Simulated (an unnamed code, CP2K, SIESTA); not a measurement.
# One calculation of Bi, 3 ways

```
Bi
1.0
     3.23838    0.00000    0.00000
     0.00000    3.22164    0.00000
    -0.08045    0.00000    6.44389
Bi
2
Direct
  0.54425 0.00000 0.74958
  0.45575 0.00000 0.25042
```

This isn't the form of Bi at room conditions, which is rhombohedral.

Alike in all runs: task band structure; functional LDA; k mesh 8 × 8 × 4; occupations fermi-dirac, width 0.05 eV; no spin polarisation; no spin-orbit coupling. LDA stands for any of its common fits. Pressure is positive in compression and, in plane waves, holds the error of the finite cutoff.

```csv
program and potentials,plane-wave cutoff (eV),notes,pressure (GPa)
"CP2K, GTH_POTENTIALS Bi GTH-PADE-q5; TZVP-MOLOPT-PBE-GTH basis",-,atomic basis; 5 valence electrons an atom on average,-1.76
"unnamed code, all-electron LAPW, scalar-relativistic",-,-,-1.71
"SIESTA, files PseudoDojo sr-lda-0.4.1-standard, DZP (energy shift 0.003 Ry; two zetas on semicore shells)",-,atomic basis; 15 valence electrons an atom on average,-1.34
```

The pressure spans -1.76 (CP2K, GTH_POTENTIALS Bi GTH-PADE-q5; TZVP-MOLOPT-PBE-GTH basis) to -1.34 GPa (SIESTA, files PseudoDojo sr-lda-0.4.1-standard, DZP (energy shift 0.003 Ry; two zetas on semicore shells)), with all-electron results at -1.71. Rows in atomic bases carry the error of their basis and grid, which can be large.

Differences between rows come from potentials, basis sets and numerical settings, since the functional is the same but for its coding. Runs on potential files found faulty are left out.

All three calculations put the cell under tension, so at this fixed shape and these atomic positions LDA favours a smaller volume. That fits the functional's usual overbinding, though the origin of the geometry also matters. The structure is close to simple cubic, with only a slight shear and buckling. It largely lacks the Peierls-type distortion that, in rhombohedral Bi, splits the neighbours into short and long p-bonds.

The five-electron CP2K result lies closer to the all-electron value than the SIESTA result with semicore electrons. This doesn't show that the semicore shell is unimportant, because the potential and the basis change together and their errors may partly cancel. As Bi is soft, even the modest spread in pressure would correspond to a noticeable difference in equilibrium volume. Spin-orbit coupling, strong in the Bi 6p shell, generally weakens the p-bonding and would probably reduce the tension. The average pressure alone doesn't show whether the cell would keep its near-cubic shape on relaxation.

Wall times with 2 atoms in the input: LDA band structure in the unnamed code, 23 s on one thread of Intel Xeon Platinum 8488C (Sapphire Rapids). Time covers all that its run computed. The hosts were shared with other jobs. The unnamed code was a development build.
